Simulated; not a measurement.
# MnSe under changes of volume

One of the cells (20.443 Å³/atom); the others are scaled copies at fixed shape and fractional positions:

```
Se Mn
1.0
     0.00000    2.73429    2.73429
     2.73429    0.00000    2.73429
     2.73429    2.73429    0.00000
Se Mn
1 1
Direct
  0.50000 0.50000 0.50000
  0.00000 0.00000 0.00000
```

The cell is a database's computed one.

- Program: an electronic-structure code
- Functional: RPBE
- Dispersion: D4
- Potentials or basis: built-in PAW
- Cutoff: 420 eV (not typed: the program's choice for these potentials)
- k mesh: 8 × 8 × 8
- Occupations: fermi-dirac, width 0.05 eV
- Spin: collinear spin, ferromagnetic start
- Starting moments: [0.0, 4.0] μB

```csv
volume (Å³/atom),energy over the lowest point (meV/atom),pressure (GPa),moment (μB per cell)
19.216,0.00,-2.9,4.67
19.625,?,?,?
20.034,21.68,-5.2,4.71
20.443,36.32,-6.0,4.76
20.851,52.68,-6.7,4.80
21.260,70.47,-7.3,4.85
21.669,89.67,-7.8,4.89
```

**Question.** What does the run at 19.625 Å³/atom give?

**Answer.** Energy over the lowest point 9.26 meV/atom; pressure -4.2 GPa; moment 4.68 μB per cell.

Worked out: A Birch-Murnaghan fit of order 3 (a polynomial in V^(-2/3)) to the other rows has no minimum within the range. It gives 9.47 meV/atom at 19.625 Å³/atom, against the run's 9.26, and -dE/dV = -4.3 GPa, against -4.2. A parabola through the other rows of the moment, of slope 0.0665 μB per Å³/atom there, gives 4.69 μB, against the run's 4.68.

Energies are extrapolated to zero smearing.

Caveats: a cell with one magnetic atom can't hold antiferromagnetic order, which such compounds often take; pairwise dispersion overbinds metals, which lowers pressure and volume; the PAW data sets come from PBE, with cores solved anew for the run's functional, which leaves a small shift of forces and pressure.

Run times: 7 timed runs behind this (RPBE+D4 single point; inputs of 2 atoms) took 2 to 2.5 s of wall time each (median 2.3 s), on 2 threads of AMD EPYC 7B13 (Zen 3). Launch command: `dft run input.yaml --threads 2 --pin off --max-ram 5120MiB --backend cpu --events-out ev --progress --plain --runs-dir out`. The hosts were shared, and the program was a development build.
